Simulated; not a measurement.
## B2W under changes of volume

One of the cells (8.030 Å³/atom); the others are scaled copies at fixed shape and fractional positions:

```
CELL_PARAMETERS angstrom
3.02000 0.00000 0.00000
-1.51000 2.61540 0.00000
0.00000 0.00000 3.05000
ATOMIC_POSITIONS crystal
W 0.00000 0.00000 0.00000
B 0.66667 0.33333 0.50000
B 0.33333 0.66667 0.50000
```

```yaml
Program: an electronic-structure code
Functional: PBEsol
Potentials_or_basis: built-in PAW
Cutoff: "420 eV (not typed: the program's choice for these potentials)"
k_mesh: 10 × 10 × 9
Occupations: fermi-dirac, width 0.05 eV
Spin: no spin polarisation
```

```tsv
volume (Å³/atom)	energy over the lowest point (meV/atom)	pressure (GPa)
7.548	186.45	61.9
7.709	130.48	50.1
7.870	85.74	39.4
8.030	?	?
8.191	25.96	20.9
8.351	9.15	12.9
8.512	0.00	5.6
```

Question: What does the run at 8.030 Å³/atom give?

Answer: Energy over the lowest point 51.21 meV/atom; pressure 29.7 GPa.

Worked out: A Birch-Murnaghan fit of order 3 (a polynomial in V^(-2/3)) to the other rows has its minimum at 8.64 Å³/atom, just outside them, with B0 = V·E''(V) = 352 GPa and B' = 3.8 at fixed shape and positions, which overstates the stiffness. It gives 51.32 meV/atom at 8.030 Å³/atom, against the run's 51.21, and -dE/dV = 29.7 GPa, against 29.7.

Energies are extrapolated to zero smearing.

Caveats: the PAW data sets come from PBE, with cores solved anew for the run's functional, which leaves a small shift of forces and pressure.

Time and hardware: 7 timed runs behind this (PBEsol single point; inputs of 3 atoms) took 1.1 to 1.5 s of wall time each (median 1.2 s), on one thread of Intel Xeon at 2.3 GHz. Launch command: `dft run input.yaml --threads 1 --pin off --max-ram 3584MiB --backend cpu --events-out ev --progress --plain --runs-dir out`. The hosts were shared with other jobs. The program was a development build.
